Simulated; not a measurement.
Wanted: the native input for a run.

| Quantity | Value |
| --- | --- |
| Task | relaxation of the atoms |
| Functional | LDA |
| Potentials or basis | all-electron LAPW, scalar-relativistic |
| Basis error allowed | 0.001 eV/atom |
| k mesh | 8 × 8 × 8 |
| Occupations | fermi-dirac, width 0.05 eV |
| Spin | no spin polarisation |
| Scf algorithm | density_mixing |
| Scf mixing algorithm | broyden |
| Scf mixing beta | 0.9 |

The system is CdO (Monteponite).

```
Cd O
1.0
     0.00000    2.34950    2.34950
     2.34950    0.00000    2.34950
     2.34950    2.34950    0.00000
Cd O
1 1
Direct
  0.99553 0.00248 0.00398
  0.49578 0.50596 0.49889
```

The cell isn't the ideal one: atoms moved at random.

One way to write it, as run:

input.yaml

```yaml
crystal:
  lattice:
    - [0.0, 2.3495, 2.3495]
    - [2.3495, 0.0, 2.3495]
    - [2.3495, 2.3495, 0.0]
  atoms:
    - { symbol: Cd, position: [-0.004469, 0.002484, 0.003983] }
    - { symbol: O, position: [0.495775, 0.505958, 0.498886] }
kpoints:
  mp_grid: { grid: [8, 8, 8] }
scf:
  occupations: { method: fermi_dirac, width: 0.05 }
  algorithm: density_mixing
  mixing: { algorithm: broyden, beta: 0.9 }
hamiltonian:
  xc: lda
  pseudopotentials: { kind: all_electron, lapw: { basis_error: 0.001 } }
output:
  forces: true
  stress: true
relax:
  f_tol: 0.01
  max_steps: 60
```

Potentials or basis: all-electron LAPW, scalar-relativistic.

Launch:

```console
$ dft run input.yaml --threads 1 --pin off --max-ram 2560MiB --backend cpu --events-out ev --progress --plain --runs-dir out
```

Results of the run:

- Energy gained by relaxing: 0.2 meV/atom
- Ionic steps: 3
- Pressure after relaxing: -6.1 GPa

It took 110 s on 1 thread of Intel(R) Xeon(R) Platinum 8375C CPU @ 2.90GHz (Ice Lake), on a shared host, peak memory 0.69 GiB.
